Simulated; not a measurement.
**Property card for Sc3TlB**

All numbers below come from DFT PBEsol, scalar-relativistic, plane waves, PAW.

Cutoff 420 eV; k points 8×8×8 on the computed 5-atom cell (Γ-centred); Gaussian smearing, width 0.10 eV; no spin polarisation.

The structure is relaxed at this level of theory with its symmetry kept. Whether it is the stable form of this composition wasn't checked.

Symmetry: Pm-3m, No. 221, cubic system. Conventional cell: a = 4.632 Å, b = 4.632 Å, c = 4.632 Å, α = 90.00°, β = 90.00°, γ = 90.00°. Sc (site symmetry 4/mmm) is surrounded by 2 B at 2.32 Å. Around Tl (site symmetry m-3m) lie 12 Sc at 3.28 Å. B (site symmetry m-3m) is surrounded by 6 Sc at 2.32 Å.

| Item | Value |
| --- | --- |
| Volume per atom | 19.88 Å³ |
| Formation energy from the elements' standard states (uncorrected) | -0.390 eV/atom |
| Kohn–Sham band gap | none (metal) |
| Density of states at the Fermi level | 4.43 states/eV per cell |
| Löwdin character within 0.5 eV of the Fermi level | Sc 3d 59 %, Tl 6p 22 %, B 2p 15 % |
| Bulk modulus | 83 GPa |
| Its pressure derivative | 3.9 |
| Bader charges (e) | Sc (3 in the cell) 1.39, Tl (1 in the cell) -1.88, B (1 in the cell) -2.28 |

Spin-orbit coupling is left out, which matters for the bands of heavy elements.

Cost: 6 runs of about 2.1 core-minutes in all, on Arm Neoverse V1 (shared hosts).